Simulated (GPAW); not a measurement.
# TlCl (Pm-3m) in GPAW: convergence with smearing function

Aim: find how far smearing function must go before the results for TlCl settle, at r2SCAN. This setting moves, with any that are tied to it; all else stays.

Everything below comes from runs of GPAW 26.7.0. Logs are shortened: lines on timing, memory, paths and dates and some standing lists are left out, and cuts for length are marked. The log counts tension as positive stress, the text compression.

## Step 1: Starting point

Symmetry: Pm-3m, No. 221, cubic system. Conventional cell: a = 3.834 Å, b = 3.834 Å, c = 3.834 Å, α = 90.00°, β = 90.00°, γ = 90.00°. Around Tl (site symmetry m-3m) lie 8 Cl at 3.32 Å. Cl (site symmetry m-3m) is surrounded by 8 Tl at 3.32 Å.

## Step 2: With smearing function fermi-dirac

File run.py:

```python
from ase import Atoms
from ase.dft.bandgap import bandgap
from ase.io import write
from ase.units import GPa
from gpaw import GPAW, PW

atoms = Atoms(['Tl', 'Cl'],
              cell=[[3.834, 0.0, 0.0],
                    [0.0, 3.834, 0.0],
                    [0.0, 0.0, 3.834]],
              scaled_positions=[[0.0, 0.0, 0.0],
                                [0.5, 0.5, 0.5]],
              pbc=True)

calc = GPAW(mode=PW(600),
            xc='MGGA_X_R2SCAN+MGGA_C_R2SCAN',
            kpts={'size': (7, 7, 7), 'gamma': True},
            occupations={'name': 'fermi-dirac', 'width': 0.1},
            nbands=19,
            convergence={'density': 1e-05, 'energy': 1e-05},
            maxiter=100,
            txt='gpaw.txt')
atoms.calc = calc
energy = atoms.get_potential_energy()
forces = atoms.get_forces()
stress = atoms.get_stress()
calc.write('gs.gpw')
write('result.traj', atoms)
print(f'Energy: {energy:.6f} eV')
print('Forces (eV/A):')
print(forces.round(4))
print('Stress (GPa):', (stress / GPa).round(3))
print('Fermi level:', round(calc.get_fermi_level(), 4), 'eV')
print(f'Gap: {bandgap(calc)[0]:.4f} eV, direct: {bandgap(calc, direct=True)[0]:.4f} eV')
```

Potentials or basis: GPAW PAW data sets (gpaw-data 1.2.1), pw.

Command:

```sh
> OMP_NUM_THREADS=1 python run.py
```

gpaw.txt:

```text
__  _  _
 | _ |_)|_||  |
 |__||  | ||/\| - 26.7.0

Input parameters:
  mode=PW(ecut=600.0),
  convergence={'density': 1e-05, 'energy': 1e-05},
  kpts=MonkhorstPack(size=(7, 7, 7), gamma=True),
  maxiter=100,
  nbands=19,
  occupations=Occupations(name='fermi-dirac', width=0.1),
  xc=XC(name='MGGA_X_R2SCAN+MGGA_C_R2SCAN')

Diagonalizing LCAO Hamiltonian
Converting LCAO to pw mode
   .--------.
  /|        |
 * |        |
 | |  Cl    |
 | |        |
 | .--------.
 |/        /
 Tl-------*

Atoms  # Å, Bohr magnetons
|   | symbol |        x |        y |        z |    initial magnetic moments |
|---|--------|----------|----------|----------|-----------------------------|
| 0 |     Tl | 0.000000 | 0.000000 | 0.000000 | ( 0.0000,  0.0000,  0.0000) |
| 1 |     Cl | 1.917000 | 1.917000 | 1.917000 | ( 0.0000,  0.0000,  0.0000) |

Unit cell  # Å
| periodic |        x |        y |        z |  lengths |    angles |
|----------|----------|----------|----------|----------|-----------|
|      yes | 3.834000 | 0.000000 | 0.000000 | 3.834000 | 90.000000 |
|      yes | 0.000000 | 3.834000 | 0.000000 | 3.834000 | 90.000000 |
|      yes | 0.000000 | 0.000000 | 3.834000 | 3.834000 | 90.000000 |

Number of symmetries: 48
Symmetry operations  # r_c * U_cc + t_c -> r_c
|    | kind |            matrix            |
|----|------|------------------------------|
|  0 |  E   |  1, 0, 0,  0, 1, 0,  0, 0, 1 |
|  1 |  σ   |  1, 0, 0,  0, 1, 0,  0, 0,-1 |
|  2 |  σ   |  1, 0, 0,  0, 0, 1,  0, 1, 0 |
|  3 |  C4  |  1, 0, 0,  0, 0, 1,  0,-1, 0 |
|  4 |  C4  |  1, 0, 0,  0, 0,-1,  0, 1, 0 |
|  5 |  σ   |  1, 0, 0,  0, 0,-1,  0,-1, 0 |
|  6 |  σ   |  1, 0, 0,  0,-1, 0,  0, 0, 1 |
|  7 |  C2  |  1, 0, 0,  0,-1, 0,  0, 0,-1 |
|  8 |  σ   |  0, 1, 0,  1, 0, 0,  0, 0, 1 |
|  9 |  C2  |  0, 1, 0,  1, 0, 0,  0, 0,-1 |
| 10 |  C3  |  0, 1, 0,  0, 0, 1,  1, 0, 0 |
| 11 |  S6  |  0, 1, 0,  0, 0, 1, -1, 0, 0 |
| 12 |  S6  |  0, 1, 0,  0, 0,-1,  1, 0, 0 |
| 13 |  C3  |  0, 1, 0,  0, 0,-1, -1, 0, 0 |
| 14 |  C4  |  0, 1, 0, -1, 0, 0,  0, 0, 1 |
| 15 |  S4  |  0, 1, 0, -1, 0, 0,  0, 0,-1 |
| 16 |  C3  |  0, 0, 1,  1, 0, 0,  0, 1, 0 |
| 17 |  S6  |  0, 0, 1,  1, 0, 0,  0,-1, 0 |
| 18 |  σ   |  0, 0, 1,  0, 1, 0,  1, 0, 0 |
| 19 |  C4  |  0, 0, 1,  0, 1, 0, -1, 0, 0 |
| 20 |  C2  |  0, 0, 1,  0,-1, 0,  1, 0, 0 |
| 21 |  S4  |  0, 0, 1,  0,-1, 0, -1, 0, 0 |
| 22 |  S6  |  0, 0, 1, -1, 0, 0,  0, 1, 0 |
| 23 |  C3  |  0, 0, 1, -1, 0, 0,  0,-1, 0 |
| 24 |  S6  |  0, 0,-1,  1, 0, 0,  0, 1, 0 |
| 25 |  C3  |  0, 0,-1,  1, 0, 0,  0,-1, 0 |
| 26 |  C4  |  0, 0,-1,  0, 1, 0,  1, 0, 0 |
| 27 |  σ   |  0, 0,-1,  0, 1, 0, -1, 0, 0 |
| 28 |  S4  |  0, 0,-1,  0,-1, 0,  1, 0, 0 |
| 29 |  C2  |  0, 0,-1,  0,-1, 0, -1, 0, 0 |
| 30 |  C3  |  0, 0,-1, -1, 0, 0,  0, 1, 0 |
| 31 |  S6  |  0, 0,-1, -1, 0, 0,  0,-1, 0 |
| 32 |  C4  |  0,-1, 0,  1, 0, 0,  0, 0, 1 |
| 33 |  S4  |  0,-1, 0,  1, 0, 0,  0, 0,-1 |
| 34 |  S6  |  0,-1, 0,  0, 0, 1,  1, 0, 0 |
| 35 |  C3  |  0,-1, 0,  0, 0, 1, -1, 0, 0 |
| 36 |  C3  |  0,-1, 0,  0, 0,-1,  1, 0, 0 |
| 37 |  S6  |  0,-1, 0,  0, 0,-1, -1, 0, 0 |
| 38 |  σ   |  0,-1, 0, -1, 0, 0,  0, 0, 1 |
| 39 |  C2  |  0,-1, 0, -1, 0, 0,  0, 0,-1 |
| 40 |  σ   | -1, 0, 0,  0, 1, 0,  0, 0, 1 |
| 41 |  C2  | -1, 0, 0,  0, 1, 0,  0, 0,-1 |
| 42 |  C2  | -1, 0, 0,  0, 0, 1,  0, 1, 0 |
| 43 |  S4  | -1, 0, 0,  0, 0, 1,  0,-1, 0 |
| 44 |  S4  | -1, 0, 0,  0, 0,-1,  0, 1, 0 |
| 45 |  C2  | -1, 0, 0,  0, 0,-1,  0,-1, 0 |
| 46 |  C2  | -1, 0, 0,  0,-1, 0,  0, 0, 1 |
| 47 |  i   | -1, 0, 0,  0,-1, 0,  0, 0,-1 |

BZ-sampling:
  Number of BZ points: 343
  Number of IBZ points: 20

  Monkhorst-Pack size: [7, 7, 7]
  Monkhorst-Pack shift: [0, 0, 0]

K-points  # in reciprocal-cell coordinates
|     |                                coordinates |     weight |
|-----|--------------------------------------------|------------|
|   0 | (  0.00000000,   0.00000000,   0.00000000) | 0.00291545 |
|   1 | (  0.14285714,   0.00000000,   0.00000000) | 0.01749271 |
|   2 | (  0.14285714,   0.14285714,   0.00000000) | 0.03498542 |
|   3 | (  0.14285714,   0.14285714,   0.14285714) | 0.02332362 |
|   4 | (  0.28571429,   0.00000000,   0.00000000) | 0.01749271 |
|   5 | (  0.28571429,   0.14285714,   0.00000000) | 0.06997085 |
|   6 | (  0.28571429,   0.14285714,   0.14285714) | 0.06997085 |
|   7 | (  0.28571429,   0.28571429,   0.00000000) | 0.03498542 |
|   8 | (  0.28571429,   0.28571429,   0.14285714) | 0.06997085 |
|   9 | (  0.28571429,   0.28571429,   0.28571429) | 0.02332362 |
| ... |                                            |            |
|  19 | (  0.42857143,   0.42857143,   0.42857143) | 0.02332362 |

Plane wave coefficients: 1896
Cutoff: 600.0 eV

Spin-components: 1 (collinear spins)
Bands:           19
Projectors:      11
Spin-degeneracy: 2
Datatype:        complex128

Parallelization:
  kpt:    1
  domain: 1
  band:   1

Density:
  Valence electrons: 20.0
  Components: 1
  Grid points: [24 24 24]
  Charge: 0.0  # |e|

Potential:
  Grid points: [24 24 24]

species:
  Tl:
    name:    Thallium
    Z:       81.0
    valence: 13
    core:    68
    charge:  0.0  # [|e|]
    compensation charges:
      type: gauss
      rc: 0.38  # [Å]
      lmax: 2
    cutoffs:
      filter: 2.11  # [Å]
      core: 2.55  # [Å]
    projectors
    | kind |    occ | energy [eV] | rcut [Å] |
    |------|--------|-------------|----------|
    |   6s |  2.000 |      -9.493 |    1.212 |
    |   6p |  1.000 |      -2.379 |    1.270 |
    |   5d | 10.000 |     -15.517 |    1.191 |
    |    s |        |      17.718 |    1.212 |
    |    p |        |      24.832 |    1.270 |
    |    d |        |      11.695 |    1.191 |

    Using partial waves for Tl as LCAO basis

  Cl:
    name:    Chlorine
    Z:       17.0
    valence: 7
    core:    10
    charge:  0.0  # [|e|]
    compensation charges:
      type: gauss
      rc: 0.25  # [Å]
      lmax: 2
    cutoffs:
      filter: 1.40  # [Å]
      core: 1.49  # [Å]
    projectors
    | kind |    occ | energy [eV] | rcut [Å] |
    |------|--------|-------------|----------|
    |   3s |  2.000 |     -20.689 |    0.794 |
    |   3p |  5.000 |      -8.594 |    0.794 |
    |    s |        |       6.523 |    0.794 |
    |    p |        |      18.617 |    0.794 |
    |    d |        |       0.000 |    0.794 |

    Using partial waves for Cl as LCAO basis

Reference energy: -562599.929667  # eV

eigensolver:
  PPCG
  Converge bands: occupied
  niter=2

density mixing:
  MSR1-Mixer
  Pratt-step length: 0.05
  Maximum mixing coefficient: 0.75
  Old densities: 10
  SVD Regularization: 0.005
  Good broyden scale: 1.0
  Trust region scale: 1.0
  Backstep threshold: 4.0
  History deletion threshold: 6.0
  Fourier metric: weight=20.0, sigma=0.015

occupation numbers:
  Fermi-Dirac:
    width: 0.1000  # eV

poisson solver:
  ecut: 4800.0  # eV

xc functional:
  name: MGGA_X_R2SCAN+MGGA_C_R2SCAN with 2 nearest neighbor stencil

convergence criteria:
- Maximum integral of absolute [dens]ity change: 1e-05 electrons / valence electron
- Maximum [total energy] change in last 3 cyles: 1e-05 eV / valence electron
- Maximum integral of absolute [eigenst]ate change: 4e-08 eV^2 / valence electron
maximum number of iterations: 100

SCF iterations
|iter     | |      energy | eigst |  dens |
|---------|-|-------------|-------|-------|
|iter:   1| |  -31.463574 | -0.63 |       |
|iter:   2| |  -27.566560 | -1.09 | -1.34 |
|iter:   3| |-181031.332668 | +4.22 | -1.31 |
|iter:   4| |   -1.207413 | +1.74 | +1.42 |
|iter:   5| |  -27.184555 | +1.36 | -0.35 |
|iter:   6| |  -27.305796 | -0.26 | -1.43 |
|iter:   7| |  -27.318990 | -2.05 | -1.54 |
|iter:   8| |  -27.326449 | -2.90 | -1.66 |
|iter:   9| |  -27.328030 | -3.85 | -2.21 |
|iter:  10| |  -27.326040 | -3.93 | -2.40 |
|iter:  11| |  -27.325960 | -4.78 | -2.65 |
|iter:  12| |  -27.325970c| -5.07 | -3.00 |
|iter:  13| |  -27.325971c| -6.29 | -3.90 |
|iter:  14| |  -27.325971c| -7.75c| -4.78 |
|iter:  15| |  -27.325971c| -8.12c| -5.48c|

Converged in 15 steps
Energy contributions relative to reference atoms: (reference = -562599.929667)

Energy contributions:
  Kinetic:          18.596709
  Coulomb:         -18.283896
  Zero:             -0.079744
  External:          0.000000
  Xc:              -27.559039
  Entropy:          -0.000000
  Spinorbit:         0.000000
  ----------------------------
  Free energy:     -27.325971
  Extrapolated:    -27.325971

dipole moment: (-15.850137, -15.850137, -15.850137)  # |e|*Ang

Fermi level: 4.323
Eigenvalues  # (at kpt = [0.000, 0.000, 0.000])
| band index |      eig [eV] | occ [0-2] |
|------------|---------------|-----------|
|          0 |       -11.432 |     2.000 |
|        ... |               |           |
|          2 |        -7.305 |     2.000 |
|          3 |        -7.058 |     2.000 |
|          4 |        -7.058 |     2.000 |
|          5 |        -7.058 |     2.000 |
|          6 |        -1.467 |     2.000 |
|          7 |         1.367 |     2.000 |
[... 9 lines left out ...]
|         17 |        17.606 |     0.000 |
|         18 |        17.606 |     0.000 |

Gap: 2.891 eV
Transition (v -> c):
  (s=0, k=10, n=9, [0.43, 0.00, 0.00]) -> (s=0, k=10, n=10, [0.43, 0.00, 0.00])
No difference between direct/indirect transitions

Forces  # eV/Ang
|       x |        y |       z |
|---------|----------|---------|
| 0.00000 | -0.00000 | 0.00000 |  # Tl   0
| 0.00000 |  0.00000 | 0.00000 |  # Cl   1

Stress tensor  # eV/Ang^3
|         x |         y |        z |
|-----------|-----------|----------|
|  0.000383 | -0.000000 | 0.000000 |
| -0.000000 |  0.000383 | 0.000000 |
|  0.000000 |  0.000000 | 0.000383 |

# Writing to gs.gpw (mode='')
```

stdout:

```text
Energy: -27.325971 eV
Forces (eV/A):
[[ 0. -0.  0.]
 [ 0.  0.  0.]]
Stress (GPa): [ 0.061  0.061  0.061  0.     0.    -0.   ]
Fermi level: 4.3229 eV
Gap: 2.8909 eV, direct: 2.8909 eV
```

It took 67 s on 1 thread of Arm Neoverse V1, shared host; peak memory 0.29 GiB.

What came out:

```yaml
Free_energy: -27.3260 eV
Pressure: -0.1 GPa
Band_gap_on_the_k_mesh: 2.89 eV, direct
```

## Step 3: With smearing function gaussian

Edit run.py of step 2 so:

```diff
@@ -17,3 +17,3 @@
             kpts={'size': (7, 7, 7), 'gamma': True},
-            occupations={'name': 'fermi-dirac', 'width': 0.1},
+            occupations={'name': 'methfessel-paxton', 'order': 0, 'width': 0.1},
             nbands=19,
```

Potentials or basis: GPAW PAW data sets (gpaw-data 1.2.1), pw.

Command:

```sh
> OMP_NUM_THREADS=1 python run.py
```

It took 67 s on 1 thread of Arm Neoverse V1, shared host; peak memory 0.29 GiB.

It converged, with:

```
Free energy            : -27.3260 eV
Pressure               : -0.1 GPa
Band gap on the k mesh : 2.89 eV, direct
```

## Step 4: With smearing function marzari-vanderbilt

Edit run.py of step 3 so:

```diff
@@ -17,3 +17,3 @@
             kpts={'size': (7, 7, 7), 'gamma': True},
-            occupations={'name': 'methfessel-paxton', 'order': 0, 'width': 0.1},
+            occupations={'name': 'marzari-vanderbilt', 'width': 0.1},
             nbands=19,
```

Command:

```sh
> OMP_NUM_THREADS=1 python run.py
```

Wall time 62 s (1 thread of Arm Neoverse V1, shared host); peak memory 0.29 GiB.

The run converged. Its results:

| Item | Value |
| --- | --- |
| Free energy | -27.3260 eV |
| Pressure | -0.1 GPa |
| Band gap on the k mesh | 2.89 eV, direct |

## Step 5: With smearing function methfessel-paxton

Edit run.py of step 4 so:

```diff
@@ -17,3 +17,3 @@
             kpts={'size': (7, 7, 7), 'gamma': True},
-            occupations={'name': 'marzari-vanderbilt', 'width': 0.1},
+            occupations={'name': 'methfessel-paxton', 'width': 0.1, 'order': 1},
             nbands=19,
```

Command:

```sh
> OMP_NUM_THREADS=1 python run.py
```

It took 62 s on 1 thread of Arm Neoverse V1, shared host; peak memory 0.29 GiB.

It converged, with:

* Free energy: -27.3259 eV
* Pressure: -0.1 GPa
* Band gap on the k mesh: 2.89 eV, direct

## Step 6: With smearing function tetrahedron-method

Edit run.py of step 5 so:

```diff
@@ -17,3 +17,3 @@
             kpts={'size': (7, 7, 7), 'gamma': True},
-            occupations={'name': 'methfessel-paxton', 'width': 0.1, 'order': 1},
+            occupations={'name': 'tetrahedron-method'},
             nbands=19,
```

Potentials or basis: GPAW PAW data sets (gpaw-data 1.2.1), pw.

Command:

```sh
> OMP_NUM_THREADS=1 python run.py
```

Wall time 62 s (1 thread of Arm Neoverse V1, shared host); peak memory 0.29 GiB.

The run converged. Its results:

| Property | Result |
| --- | --- |
| Free energy | -27.3260 eV |
| Pressure | -0.1 GPa |
| Band gap on the k mesh | 2.89 eV, direct |

## Step 7: With smearing function improved-tetrahedron-method

Edit run.py of step 6 so:

```diff
@@ -17,3 +17,3 @@
             kpts={'size': (7, 7, 7), 'gamma': True},
-            occupations={'name': 'tetrahedron-method'},
+            occupations={'name': 'improved-tetrahedron-method'},
             nbands=19,
```

Command:

```sh
> OMP_NUM_THREADS=1 python run.py
```

Wall time 62 s (1 thread of Arm Neoverse V1, shared host); peak memory 0.29 GiB.

It converged, with:

- Free energy: -27.3260 eV
- Pressure: -0.1 GPa
- Band gap on the k mesh: 2.89 eV, direct

## Step 8: With smearing function fixed

Edit run.py of step 7 so:

```diff
@@ -17,3 +17,3 @@
             kpts={'size': (7, 7, 7), 'gamma': True},
-            occupations={'name': 'improved-tetrahedron-method'},
+            occupations={'width': 0.0},
             nbands=19,
```

Command:

```sh
> OMP_NUM_THREADS=1 python run.py
```

It took 62 s on 1 thread of Arm Neoverse V1, shared host; peak memory 0.29 GiB.

It converged, with:

```
Free energy            : -27.3260 eV
Pressure               : -0.1 GPa
Band gap on the k mesh : 2.89 eV, direct
```

## Step 9: Result

```
          smearing function  energy less the tightest run, at zero smearing (meV/atom)  SCF cycles  CPU time (s)  peak memory (GiB)
                fermi-dirac                                                       0.00          15            67               0.29
                   gaussian                                                       0.00          15            67               0.29
         marzari-vanderbilt                                                       0.00          15            62               0.29
          methfessel-paxton                                                       0.03          15            62               0.29
         tetrahedron-method                                                       0.00          15            62               0.29
improved-tetrahedron-method                                                       0.00          15            62               0.29
                      fixed                                                       0.00          15            62               0.29
```

Against the tightest run, the energy stays within 1 meV/atom from fermi-dirac on. The tightest run that finished is the yardstick and may itself not be fully converged.

Caveats: the PAW data sets were made with another functional, which shifts forces and pressure a little; spin-orbit coupling is left out, which as a rule narrows the gap of such compounds by several tenths of an eV; an odd mesh through Γ misses points on the zone boundary, where band edges often lie.
